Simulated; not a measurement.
MgAu under pressure: fit and missing row

MgAu, Pm-3m, a = 3.258 Å. The structure is a COD entry; whether it is the stable form wasn't checked. The program: PBEsol, PAW, 420 eV, Γ-centred 14×14×14 mesh on 2 atoms, Gaussian smearing 0.10 eV; no spin polarisation. Cell and atoms are relaxed at each pressure, and no other structure is tried, so the rows at high pressure may lie past a change of phase.

```
V (Å³/atom) P (GPa)
     11.768    89.99
     13.112    50.00
     14.505    24.99
          ?    12.00
     16.643     3.93
     17.128     0.94
     17.291     0.04
     17.505    -1.08
```

Question: Take V0 = 17.291 Å³/atom, count pressures from its P0 = 0.04 GPa, fit the third-order Birch–Murnaghan form to the other rows, and predict the missing volume.

Answer: With the Eulerian strain f = ½[(V0/V)^(2/3) − 1] and y = (P − P0)/[3f(1 + 2f)^(5/2)], the form is the line y = B0 + 1.5 B0 (B0′ − 4) f. Rows (f, y): 0.14622, 108.0; 0.10127, 103.7; 0.06213, 99.9; 0.01290, 94.3; 0.00317, 93.2; -0.00408, 93.4. Means f = 0.05360, y = 98.750; Σ(Δf)² = 0.01845, ΣΔfΔy = 1.872; the slope is their ratio. y = 93.31 + 101.5 f GPa, so B0 = 93.3 GPa and B0′ = 4 + 2 × (101.5)/(3 × 93.31) = 4.73. P = 12.00 GPa is met at f = 0.03479 (y = 96.84), so V = V0 (1 + 2f)^(−3/2) = 15.631 Å³/atom. The run gave 15.633 Å³/atom, so the fit is 0.002 Å³/atom too low, within the rms miss on the fitted rows (0.003 Å³/atom).

Spin–orbit coupling is left out, which can shift energies with elements as heavy as these.

Cost: 8 of the runs behind this (inputs of 2 atoms) took 8.8 to 15 s of wall time each (median 14 s), on one thread of Arm Neoverse V1. Of these: PBEsol cell relaxation, 14 s. Launch command of the longest: `dft run input.yaml --threads 1 --pin off --max-ram 2560MiB --backend cpu --events-out ev --progress --plain --runs-dir out`. The hosts were shared with other jobs. The program was a development build.
